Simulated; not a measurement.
Crystal: BePd.

```
Pd Be
1.0
     2.81300    0.00000    0.00000
     0.00000    2.81300    0.00000
     0.00000    0.00000    2.81300
Pd Be
1 1
Direct
  0.50000 0.50000 0.50000
  0.00000 0.00000 0.00000
```

- Program: an electronic-structure code
- Task: relaxation of cell and atoms
- Functional: PBEsol
- Dispersion: D4
- Potentials or basis: built-in PAW
- Cutoff: 420 eV (not typed: the program's choice for these potentials)
- k mesh: 9 × 9 × 9
- Occupations: fermi-dirac, width 0.05 eV
- Spin: no spin polarisation

At the start: volume 11.13 Å³/atom.

How do energy, volume and symmetry change on relaxing?

It ends after 5 steps and the volume is 10.80 Å³/atom (-2.9 %); space group Pm-3m (No. 221, to 0.05 Å).

The path:
```csv
step,energy change (eV),largest force (eV/Å),volume (Å³)
1,0.0000,0.0000,22.26
2,-0.0114,0.0000,21.48
3,-0.0118,0.0000,21.61
4,-0.0118,0.0000,21.61
5,-0.0116,0.0000,21.61
```

Final structure:
```xyz
2
Lattice="2.7852 0.0000 0.0000 0.0000 2.7852 0.0000 0.0000 0.0000 2.7852" Properties=species:S:1:pos:R:3 pbc="T T T"
Pd    1.3926    1.3926    1.3926
Be    0.0000    0.0000    0.0000
```

Caveat: the plane-wave basis is chosen anew once the cell has moved, so the energies of steps on either side of that aren't comparable; pairwise dispersion overbinds metals, which lowers pressure and volume; the PAW data sets come from PBE, with cores solved anew for the run's functional, which leaves a small shift of forces and pressure.

Cost: the PBEsol+D4 cell relaxation behind this (2 atoms in its input) took 3.9 s of wall time on 2 threads of Intel Xeon Platinum 8259CL (Skylake/Cascade Lake), with a peak memory of 0.32 GiB. The command was `dft run input.yaml --threads 2 --pin off --max-ram 5632MiB --backend cpu --events-out ev --progress --plain --runs-dir out`. The host was shared with other jobs. The program was a development build.
